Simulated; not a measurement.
A 2-atom cell of SrTe (Fm-3m) from a materials database at its r2SCAN geometry, run in a PAW code at 2 levels of theory. (Simulation; spin polarisation is off.)

The DDH-PBE0 input:
```yaml
crystal:
  lattice:
    - [0.0, 3.3526569095, 3.3526569095]
    - [3.3526569095, 0.0, 3.3526569095]
    - [3.3526569095, 3.3526569095, 0.0]
  atoms:
    - { symbol: Sr, position: [0.0, 0.0, 0.0] }
    - { symbol: Te, position: [0.5, 0.5, 0.5] }
  host: atoms
kpoints:
  mp_grid: { grid: [4, 4, 4] }
  band_path:
    path:
      - [0.0, 0.0, 0.0]
      - [0.5, 0.0, 0.5]
      - [0.625, 0.25, 0.625]
      - [0.375, 0.375, 0.75]
      - [0.5, 0.5, 0.5]
      - [0.5, 0.25, 0.75]
      - [0.0, 0.5, 0.5]
    npoints: 1
hamiltonian:
  xc:
    exchange: pbe
    correlation: pbe
    exx: { coeff: inverse_dielectric }
scf:
  occupations: { method: fixed }
  n_extra_bands: 4
output:
  forces: true
  stress: true
  eigenvalues: true
  write_density: true
  write_potential: true
  elf: true
  volumetric_format: npy
```

Main results, then, where recorded, the levels near the gap in eV from the Fermi energy (columns number the bands from 0), one row a point of the path (Γ, X, U, K, L, W, X):
```
Crystal: 2 atoms, lattice volume = 75.370 Å³
Symmetry: 48 space group operations
Space group: Fm-3m (ITA 225)
```
```
ε∞ on k-mesh 4×4×4 of a primitive cell: xx 5.9335, yy 5.9335, zz 5.9335; 3/Tr ε∞, of that cell with its empty space = 0.16853516120644058
Basis set: ecut = 420 eV, 1459 PW (Γ)
k-points: 8 of 64
SCF 1 stopped early in 2 iterations: F = -10527.666626 eV  dr2 = 2.16e-5
Exchange kernel: α = 0.1685, full range, Wigner–Seitz truncation, v(0) = 9896.8505 eV·Å³, q-mesh 4×4×4
SCF 2 stopped early in 6 iterations: F = -10531.908359 eV  dr2 = 1.61e-6
hybrid outer 1: dexx = +2.297e-3 eV, tail = 1.41e-5 eV
SCF 3 converged in 3 iterations: F = -10531.908392 eV  dr2 = 5.28e-9
hybrid outer 2: dexx = +3.734e-8 eV, tail = 1.15e-8 eV, Δε = 1.88e-3 eV
Free energy (F): -10531.908392 eV
Fermi energy:    5.939751 eV
--- Stress (GPa, compression-positive) ---
        0.010845       0.000000       0.000000
        0.000000       0.010845       0.000000
        0.000000       0.000000       0.010845
  P = ⅓ Tr σ = 0.0108 GPa (0.108 kbar)
```
```tsv
band_9	band_10	band_11	band_12	band_13	band_14	band_15
-10.593	0.000	0.000	0.000	3.758	4.367	4.367
-10.106	-2.123	-0.794	-0.794	2.692	4.856	5.989
-10.013	-1.905	-1.825	-0.996	3.818	5.958	6.695
-10.013	-1.905	-1.825	-0.996	3.818	5.958	6.695
-9.918	-2.980	-1.126	-1.126	4.785	6.347	6.578
-10.002	-1.667	-1.667	-1.572	5.004	5.004	5.514
-10.106	-2.123	-0.794	-0.794	2.692	4.856	5.989
```

DDH-PBE0 gives an indirect gap of 2.69 eV, from Γ to X; the least direct gap is 3.49 eV at X.

Q: In the first input these blocks are replaced (the band path and keys that only write files left aside):
```yaml
hamiltonian:
  xc: pbe0
```
(crystal.host left out)
What comes out?

A:
```
Basis set: ecut = 420 eV, 1459 PW (Γ)
k-points: 8 of 64
SCF 1 stopped early in 2 iterations: F = -10527.667222 eV  dr2 = 3.48e-5
Exchange kernel: α = 0.2500, full range, Wigner–Seitz truncation, v(0) = 9896.8505 eV·Å³, q-mesh 4×4×4
SCF 2 stopped early in 6 iterations: F = -10533.973622 eV  dr2 = 8.44e-7
hybrid outer 1: dexx = +7.125e-3 eV, tail = 5.11e-5 eV
SCF 3 converged in 4 iterations: F = -10533.973730 eV  dr2 = 2.02e-9
hybrid outer 2: dexx = +5.422e-7 eV, tail = 1.26e-8 eV, Δε = 1.24e-3 eV
Free energy (F): -10533.973731 eV
Fermi energy:    5.659864 eV
--- Stress (GPa, compression-positive) ---
       -0.113555       0.000000       0.000000
        0.000000      -0.113555       0.000000
        0.000000       0.000000      -0.113555
  P = ⅓ Tr σ = -0.1136 GPa (-1.136 kbar)
```
```tsv
band_9	band_10	band_11	band_12	band_13	band_14	band_15
-10.915	0.000	0.000	0.000	4.251	4.889	4.889
-10.402	-2.210	-0.827	-0.827	3.151	5.357	6.568
-10.304	-1.980	-1.882	-1.029	4.305	6.489	7.280
-10.304	-1.980	-1.882	-1.029	4.305	6.489	7.280
-10.206	-3.079	-1.154	-1.154	5.246	6.938	7.193
-10.293	-1.728	-1.728	-1.617	5.528	5.528	6.046
-10.402	-2.210	-0.827	-0.827	3.151	5.357	6.568
```
With PBE0 the valence top lies at Γ and the conduction bottom at X, 3.15 eV higher; the smallest vertical gap, at X, is 3.98 eV. The mean stress, -0.1 GPa, is small, and the program warns that its thresholds are loose for a hybrid's stress.

Totals of different functionals can't be compared.

Spin-orbit coupling is left out, which matters wherever the heavy atoms make up the band edges.

The meshes of the hybrids are coarse, so their gaps aren't converged to the digits shown.

Timing: 6 timed runs behind this (inputs of 2 atoms) took 1.5 to 20 s of wall time each (median 9.4 s), on 2 threads of AMD EPYC 7R13 (Zen 3), plus one NVIDIA H100 GPU for 2 of the runs. Among them: PBE band structure, 1.5 s on 2 threads; PBE relaxation, 2.2 s on 2 threads; r2SCAN relaxation, 5.1 s on 2 threads; PBE0 single point, 14 s on one NVIDIA H100 GPU, with 2 threads. The times give a sense of scale, and aren't a controlled comparison. The machines were shared, and the program was a development build.
